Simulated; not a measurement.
## MgAu: energy less free atoms and pressure against volume per atom

Periodic Kohn-Sham DFT of a crystal at fixed atoms; pressure and stress are positive in compression; the energy is the free energy less that of spherical unpolarised free atoms; site moments are those in the method's own spheres, positive along +z. The results are calculated, by an electronic-structure code.

Cell of the first row (space group Pm-3m, No. 221):
```
cell vectors (Å)
   3.2038     0.0000     0.0000
   0.0000     3.2038     0.0000
   0.0000     0.0000     3.2038
atoms (fractions of the cell vectors)
Mg  0.50000  0.50000  0.50000
Au  0.00000  0.00000  0.00000
```

Settings of every row: method all-electron LAPW; functional PBE; relativity scalar; k mesh 13x13x13; filling fermi-dirac; smearing width 0.05 eV; basis error target 0.25 meV/atom; nucleus gaussian.

Atom start moment: 0 on all atoms.

Limits: no spin-orbit coupling on heavy atoms.

| row | volume per atom (Å³) | energy less free atoms (eV/atom) | pressure (GPa) |
| --- | --- | --- | --- |
| 1 | 16.442 | -2.9266 | 9.485 |
| 2 | 16.874 | -2.9479 | 6.424 |
| 3 | 17.307 | ? | ? |
| 4 | 17.74 | -2.9686 | 1.44 |
| 5 | 18.172 | -2.9697 | -0.577 |

Question: what energy less free atoms and pressure should row 3 give?

Worked fit of energy less free atoms. Take u = (V_r/V)^(2/3) − 1 with V_r = 17.307 Å³ an atom, which is twice the finite (Eulerian) strain; such expansions in the strain, on which the Birch-Murnaghan equation of state is built, carry the rest volume and the bulk modulus. The shown rows have u = 0.03477, 0.01703, -0.01634, -0.03199. Least squares give energy less free atoms = −2.96161 + 0.6139 × u + 11.294 × u² eV/atom; a straight line predicts inner rows, each left out in turn, worse (root mean square 0.0073 against 5.6e-05 eV/atom). All shown rows lie on it to the printed digit. Its lowest point lies at u = -0.0272, or V = 18.04 Å³ an atom, and the curvature there gives the bulk modulus at fixed shape and fractions, B = (4/9)(1 + u)² E″(u)/V = 84.4 GPa. The withheld row has u = 0, so the fit gives −2.96161 + 0.6139 × (0) + 11.294 × (0)² = -2.9616 eV/atom.

The calculation gave -2.9616 eV/atom. The fit meets it to the printed digit.

Worked fit of pressure. Take u = (V_r/V)^(2/3) − 1 with V_r = 17.307 Å³ an atom, which is twice the finite (Eulerian) strain; such expansions in the strain, on which the Birch-Murnaghan equation of state is built, carry the rest volume and the bulk modulus. The shown rows have u = 0.03477, 0.01703, -0.01634, -0.03199. Least squares give pressure = 3.7584 + 149.413 × u + 437.37 × u² GPa; a straight line predicts inner rows, each left out in turn, worse (root mean square 0.28 against 0.015 GPa). The rows lie off it by 0.003, -0.006, 0.006, -0.003 (root mean square 0.0047 GPa). The pressure vanishes at u = -0.0273, or V = 18.04 Å³ an atom, and there the bulk modulus at fixed shape and fractions is B = −V dP/dV = (2/3)(1 + u) dP/du = 81.4 GPa. The withheld row has u = 0, so the fit gives 3.7584 + 149.413 × (0) + 437.37 × (0)² = 3.758 GPa.

The calculation gave 3.76 GPa. The fit lies 0.002 GPa (0.02 % of the column's range) below it; its largest miss of a shown row is 0.006 GPa.

Run times: 5 timed runs behind this (inputs of 2 atoms) took 30 to 53 s of wall time each (median 32 s), on one thread (processor not recorded). Launch command: `dft run input.yaml --threads 1 --pin off --max-ram 2048MiB --backend cpu --events-out ev --progress --plain --runs-dir out`. The program was a development build.
